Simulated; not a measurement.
# NiPt: the effect of starting spin order

Crystal: NiPt.

```
Pt Ni
1.0
     2.70994    0.00000    0.00000
     0.00000    2.70994    0.00000
     0.00000    0.00000    3.57832
Pt Ni
1 1
Cartesian
  0.0000 0.0000 0.0000
  1.3550 1.3550 1.7892
```

The cell comes from a database or a generator and needn't be the stable form of this composition.

Alike in all runs:

* Program: an electronic-structure code
* Task: single point
* Functional: PBE
* Potentials or basis: built-in PAW
* Cutoff: 420 eV (not typed: the program's choice for these potentials)
* k mesh: 10 × 10 × 8
* Occupations: fermi-dirac, width 0.05 eV

```tsv
starting spin order	spin	starting moments	energy over the lowest run (meV/atom)	pressure (GPa)	final net moment (μB)	final largest site moment (μB)
spin off	no spin polarisation	-	?	?	?	?
fm	collinear spin, ferromagnetic start	[0.0, 1.0] μB	0.0	4.8	1.11	0.77
random	collinear spin, random start	[0.0, 0.81] μB	0.0	4.8	1.11	0.77
```

Problem. What does the run with starting spin order spin off give?

Solution. Energy over the lowest run 18.7 meV/atom; pressure 3.0 GPa; final net moment 0.00 μB; final largest site moment 0.00 μB.

Time and hardware: 3 timed runs behind this (PBE single point; inputs of 2 atoms) needed 3.3 to 9.2 s of wall time each, on 2 threads of Arm Neoverse V1. Launch command: `dft run input.yaml --threads 2 --pin off --max-ram 5632MiB --backend cpu --events-out ev --progress --plain --runs-dir out`. The hosts were shared, and the program was a development build.
